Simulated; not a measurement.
# MgSe: the effect of functional

MgSe:

```xyz
2
Lattice="0.0000 2.6699 2.6699 2.6699 0.0000 2.6699 2.6699 2.6699 0.0000" Properties=species:S:1:pos:R:3 pbc="T T T"
Se    2.6699    2.6699    2.6699
Mg    0.0000    0.0000    0.0000
```

The cell isn't the ideal one: volume scaled by 0.94.

Alike in all runs:

- Program: an electronic-structure code
- Task: single point
- Potentials or basis: all-electron LAPW, scalar-relativistic
- Basis error allowed: 0.001 eV/atom
- k mesh: 8 × 8 × 8
- Occupations: fermi-dirac, width 0.05 eV
- Spin: no spin polarisation

```csv
functional,cutoff,gap on the mesh (eV),pressure (GPa)
LDA,204 eV (chosen from the basis error),1.76,2.2
PBEsol,203 eV (chosen from the basis error),1.87,4.5
r2SCAN,203 eV (chosen from the basis error),?,?
```

**Question.** What does the run with functional r2SCAN give?

**Answer.** gap on the mesh 2.60 eV; pressure 5.6 GPa.

A k mesh can miss the band edges.

Wall time of the runs with 2 atoms in the input: LDA single point, 1.6 s; PBEsol single point, 1.6 s; r2SCAN single point, 2.3 s. They ran on one thread of AMD EPYC 9R45 (Zen 5). This isn't a like-for-like benchmark. The hosts were shared with other jobs. The program was a development build.
